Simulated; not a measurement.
A run of the program is set up as follows.

Contents of input.yaml:

```yaml
crystal:
  lattice:
    - [0.0, 2.696115509, 2.8084536552]
    - [2.696115509, 0.0, 2.8084536552]
    - [2.696115509, 2.696115509, 0.0]
  atoms:
    - { symbol: Se, position: [0.5, 0.5, 0.5] }
    - { symbol: Ge, position: [0.0, 0.0, 0.0] }
kpoints:
  mp_grid: { grid: [8, 8, 8] }
scf:
  occupations: { method: fermi_dirac, width: 0.05 }
hamiltonian:
  xc: pbe
  pseudopotentials: { kind: all_electron, lapw: { basis_error: 0.001 } }
output:
  forces: true
  stress: true
  eigenvalues: true
```

Potentials or basis: all-electron LAPW, scalar-relativistic.

The run is started by

```console
$ dft run input.yaml --threads 1 --pin off --max-ram 3072MiB --backend cpu --events-out ev --progress --plain --runs-dir out
```

Problem. What does it give for the band gap on the k mesh?

Solution. 0.50 eV, indirect (least direct gap 0.55 eV).

Problem. Estimate the pressure.

Solution. 8.0 GPa.

Stress tensor (GPa, compression positive):
```
10.73  0.00  0.00
 0.00 10.73  0.00
 0.00  0.00  2.49
```

A k mesh can miss the band edges.

Run time: the PBE single point behind this (2 atoms in its input) needed 13 s on one thread of Arm Neoverse V1, with a peak memory of 0.35 GiB. The host was shared, so the time is rough. The program was a development build.
